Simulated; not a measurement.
How much do the gradients of Rb3ZnH5 depend on the method?

Cell: a Materials Project structure (computed, not necessarily an observed phase), atoms as given.

```cif
data_Rb3ZnH5
_symmetry_space_group_name_H-M 'I4/mcm'
_symmetry_Int_Tables_number 140
_cell_length_a 7.8448
_cell_length_b 7.8448
_cell_length_c 11.6103
_cell_angle_alpha 90.000
_cell_angle_beta 90.000
_cell_angle_gamma 90.000
loop_
_atom_site_label
_atom_site_type_symbol
_atom_site_symmetry_multiplicity
_atom_site_Wyckoff_symbol
_atom_site_fract_x
_atom_site_fract_y
_atom_site_fract_z
Rb1 Rb 8 h 0.6798 0.1798 0.0000
Rb5 Rb 4 a 0.0000 0.0000 0.2500
Zn Zn 4 b 0.5000 0.0000 0.2500
H9 H 16 l 0.6200 0.1200 0.3341
H17 H 4 c 0.0000 0.0000 0.5000
```

One atom of each set is listed; the run and its k-mesh use a cell of 18 atoms with edges of 8.03, 8.03, 8.03 Å.

First run. The numbers come from a DFT calculation (PBE, plane waves and PAW, scalar-relativistic, 420 eV cutoff, Γ-centred 5×5×5 k-points, Fermi–Dirac smearing 0.02 eV).

```
site  V_zz (10²¹ V/m²)     η
 Rb1             -3.07  0.02
 Rb5             -3.29  0.00
  Zn             -0.84  0.00
  H9              0.73  0.02
```

Second run. The same atoms and settings, except that the functional is r2SCAN and the cutoff is 500 eV.

Question: Given the first result, estimate the second.

Answer: 

```json
{"site": "Rb1", "V_zz": "-3.21", "η": "0.06", "change of V_zz": "-0.14"}
{"site": "Rb5", "V_zz": "-3.48", "η": "0.00", "change of V_zz": "-0.19"}
{"site": "Zn", "V_zz": "-0.83", "η": "0.00", "change of V_zz": "+0.01"}
{"site": "H9", "V_zz": "0.72", "η": "0.01", "change of V_zz": "-0.01"}
```

The largest change of V_zz is on Rb5, from -3.29 to -3.48. In per cent, |V_zz| changes by +4 to +6 on Rb, -1 on Zn, -1 on H (all sites that start above 0.5). Sites with |V_zz| of 0.02 or less aren't listed.

Without spin–orbit coupling (the program notes it for Rb) the gradients can shift by some per cent, and by up to a factor of two, as the program warns.
For the second run: With these PAW files V_zz is typically within 2 to 3 % of all-electron values, but misses above 10 % occur on Zn.

Of two timed runs behind this (inputs of 18 atoms), the shorter needed 38 s of wall time and the longer 78 s, on one thread of Arm Neoverse V1. Launch command: `dft run input.yaml --threads 1 --pin off --max-ram 2560MiB --backend cpu --events-out ev --progress --plain --runs-dir out`. The hosts were shared with other jobs. The program was a development build.
